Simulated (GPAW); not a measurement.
Here is a GPAW 26.7.0 calculation.

Contents of run.py:

```python
from ase import Atoms
from ase.dft.bandgap import bandgap
from ase.io import write
from ase.units import GPa
from gpaw import GPAW, PW, setup_paths

setup_paths.insert(0, '.')

atoms = Atoms(['As', 'Ga', 'Ga', 'P'],
              cell=[[1.965109438, 1.134556463, 6.4172648725],
                    [-1.965109438, 1.134556463, 6.4172648725],
                    [0.0, -2.269112926, 6.4172648725]],
              scaled_positions=[[0.87506653, 0.87506653, 0.87506653],
                                [0.49750896, 0.49750896, 0.49750896],
                                [0.0024443, 0.0024443, 0.0024443],
                                [0.37498022, 0.37498022, 0.37498022]],
              pbc=True)

calc = GPAW(mode=PW(600),
            xc='PBEsol',
            kpts={'size': (5, 5, 5), 'gamma': True},
            occupations={'name': 'fermi-dirac', 'width': 0.05},
            nbands=18,
            convergence={'density': 1e-05, 'energy': 1e-05},
            maxiter=150,
            txt='gpaw.txt')
atoms.calc = calc
energy = atoms.get_potential_energy()
forces = atoms.get_forces()
stress = atoms.get_stress()
calc.write('gs.gpw')
write('result.traj', atoms)
print(f'Energy: {energy:.6f} eV')
print('Forces (eV/A):')
print(forces.round(4))
print('Stress (GPa):', (stress / GPa).round(3))
print('Fermi level:', round(calc.get_fermi_level(), 4), 'eV')
print(f'Gap: {bandgap(calc)[0]:.4f} eV, direct: {bandgap(calc, direct=True)[0]:.4f} eV')

path = atoms.cell.bandpath('GLB1,BZGX,QFP1Z,LP', npoints=60, eps=1e-4)
bs_calc = calc.fixed_density(kpts=path, symmetry='off', nbands=33,
                             convergence={'bands': 'CBM+6.0', 'eigenstates': 1e-6}, txt='bands.txt')
bs = bs_calc.band_structure()
bs.write('bs.json')
print(f'Gap on the path: {bandgap(bs_calc)[0]:.4f} eV')
```

Potentials or basis: PAW data sets generated in the run's folder for this functional, pw.

Command:

```console
$ gpaw-setup -f PBEsol As Ga P
$ OMP_NUM_THREADS=1 python run.py
```

Question: What does it give for the largest force?

Answer: 0.060 eV/Å.

Question: Predict the band gap along the path.

Answer: 0.98 eV, direct.

Question: Predict the band gap on the k mesh.

Answer: 0.98 eV, direct.

Stress tensor (GPa, compression positive):
```
1.25 0.00 0.00
0.00 1.25 0.00
0.00 0.00 0.93
```

Caveat: the program warned that so skewed a cell can give wrong results. Expect the measured gap to be larger: semilocal functionals such as PBEsol lack the derivative discontinuity.

Time and hardware: the PBEsol band structure behind this (4 atoms in its input) took 2.4 min on one thread of Intel Xeon Platinum 8375C (Ice Lake). The host was shared with other jobs.
